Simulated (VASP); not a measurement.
CaCo2P2:

```
CELL_PARAMETERS angstrom
-1.92276 1.92276 4.75994
1.92276 -1.92276 4.75994
1.92276 1.92276 -4.75994
ATOMIC_POSITIONS crystal
Ca 0.00000 0.00000 0.00000
Co 0.25000 0.75000 0.50000
Co 0.75000 0.25000 0.50000
P 0.63433 0.63433 0.00000
P 0.36567 0.36567 0.00000
```

The cell is a database's computed one.

Base run:

- Program: VASP 6.6.1
- Functional: PBEsol
- Potentials or basis: VASP PAW PBE potentials, release 64 (Ca_pv, Co, P)
- Cutoff: 500 eV
- k mesh: 12 × 12 × 12
- Occupations: fermi-dirac, width 0.05 eV
- Spin: collinear spin, ferromagnetic start
- Starting moments: [0.0, 1.5, 1.5, 0.0, 0.0] μB

Its results: band gap on the k mesh none (metal or under the smearing width); pressure -3.1 GPa; net moment 1.16 μB per cell; site moments Ca +0.01; Co +0.56; P +0.01 μB; largest force 0.234 eV/Å.

Question: After a change of settings the same cell gave: band gap on the k mesh none (metal or under the smearing width); pressure -4.0 GPa; net moment 1.16 μB per cell; site moments Ca +0.01; Co +0.57; P +0.01 μB; largest force 0.205 eV/Å. Which change was it?
A. potentials or basis from VASP PAW PBE potentials, release 64 (Ca_pv, Co, P) to VASP PAW PBE potentials, release 64 (Ca_sv, Co_sv, P); cutoff from 500 eV to 600 eV; valence electrons from 36 to 54
B. potentials or basis from VASP PAW PBE potentials, release 64 (Ca_pv, Co, P) to VASP PAW PBE potentials, release 64 (Ca_sv, Co, P); cutoff from 500 eV to 520 eV; k mesh from 12 × 12 × 12 to 17 × 17 × 17; valence electrons from 36 to 38
C. potentials or basis from VASP PAW PBE potentials, release 64 (Ca_pv, Co, P) to VASP PAW PBE potentials, release 64 (Ca_sv, Co, P); cutoff from 500 eV to 700 eV; valence electrons from 36 to 38

Answer: A.

Caveats: the PAW data sets were made with another functional, which shifts forces and pressure a little.

Timing: 4 timed runs behind this (inputs of 5 atoms) took 14 to 41 min of wall time each, on one MPI rank of Intel Xeon Platinum 8259CL (Skylake/Cascade Lake). Launch command: `mpirun -np 1 vasp_std > vasp.out`. The hosts were shared with other jobs, which can slow a run.
